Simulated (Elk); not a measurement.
Files that Elk wrote for Tl, in atomic units. Computed with DFT, PBE, all-electron APW+lo, Dirac cores, scalar-relativistic bands (Elk 11.2.3 with local patches).

```xyz
1
Lattice="0.0000 2.4663 2.4663 2.4663 0.0000 2.4663 2.4663 2.4663 0.0000" Properties=species:S:1:pos:R:3 pbc="T T T"
Tl    0.0000    0.0000    0.0000
```

Structure from Materials Project entry mp-151 (possibly hypothetical), not relaxed further.

The runs use a Γ-centred 12×12×12 k mesh, Fermi–Dirac smearing of 0.0544 eV, R·Kmax = 8 on the mean sphere radius, lmax = 10, no spin polarisation; no run of a second program bears this one out, and levels, gaps and moments can depend on Elk's basis and start.

LINENGY.OUT

```
Species : 1 (Tl), atom : 1
 APW functions :
  l = 0, energy derivative = 0 :   0.1500000000    
  l = 1, energy derivative = 0 :   0.1500000000    
  l = 2, energy derivative = 0 :   0.1500000000    
  l = 3, energy derivative = 0 :   0.1500000000    
  l = 4, energy derivative = 0 :   0.1500000000    
  l = 5, energy derivative = 0 :   0.1500000000    
  l = 6, energy derivative = 0 :   0.1500000000    
  l = 7, energy derivative = 0 :   0.1500000000    
  l = 8, energy derivative = 0 :   0.1500000000    
  l = 9, energy derivative = 0 :   0.1500000000    
  l = 10, energy derivative = 0 :   0.1500000000    
 local-orbital functions :
  l.o. = 1, l = 0, energy derivative = 0 :   0.1500000000    
  l.o. = 1, l = 0, energy derivative = 1 :   0.1500000000    
  l.o. = 2, l = 1, energy derivative = 0 :   0.1500000000    
  l.o. = 2, l = 1, energy derivative = 1 :   0.1500000000    
  l.o. = 3, l = 2, energy derivative = 0 :   0.1500000000    
  l.o. = 3, l = 2, energy derivative = 1 :   0.1500000000    
  l.o. = 4, l = 1, energy derivative = 0 :   0.1500000000    
  l.o. = 4, l = 1, energy derivative = 0 :   -2.449874974    
  l.o. = 5, l = 2, energy derivative = 0 :   0.1500000000    
  l.o. = 5, l = 2, energy derivative = 0 :  -0.2205336887
```

EVALCORE.OUT

```
Species :    1 (Tl), atom :    1
 n =  1, l =  0, k =  1 :   -3141.444979    
 n =  2, l =  0, k =  1 :   -558.5880908    
 n =  2, l =  1, k =  1 :   -536.0855559    
 n =  2, l =  1, k =  2 :   -460.1578445    
 n =  3, l =  0, k =  1 :   -133.0693531    
 n =  3, l =  1, k =  1 :   -122.9438493    
 n =  3, l =  1, k =  2 :   -106.0626759    
 n =  3, l =  2, k =  2 :   -89.39882842    
 n =  3, l =  2, k =  3 :   -85.79454510    
 n =  4, l =  0, k =  1 :   -29.44737441    
 n =  4, l =  1, k =  1 :   -25.08786220    
 n =  4, l =  1, k =  2 :   -20.98351874    
 n =  4, l =  2, k =  2 :   -13.88106524    
 n =  4, l =  2, k =  3 :   -13.11540018    
 n =  4, l =  3, k =  3 :   -3.947305994    
 n =  4, l =  3, k =  4 :   -3.778167536    
 n =  5, l =  0, k =  1 :   -4.466641692
```

(1) The reference level, the Fermi level, lies at 0.18606 Ha. How far below it, in eV, is the 4f5/2 level of the first atom?

## Answers

(1) 112.47 eV.

Time and hardware: the Elk run behind this took 25 s of wall time on one thread (processor not recorded).
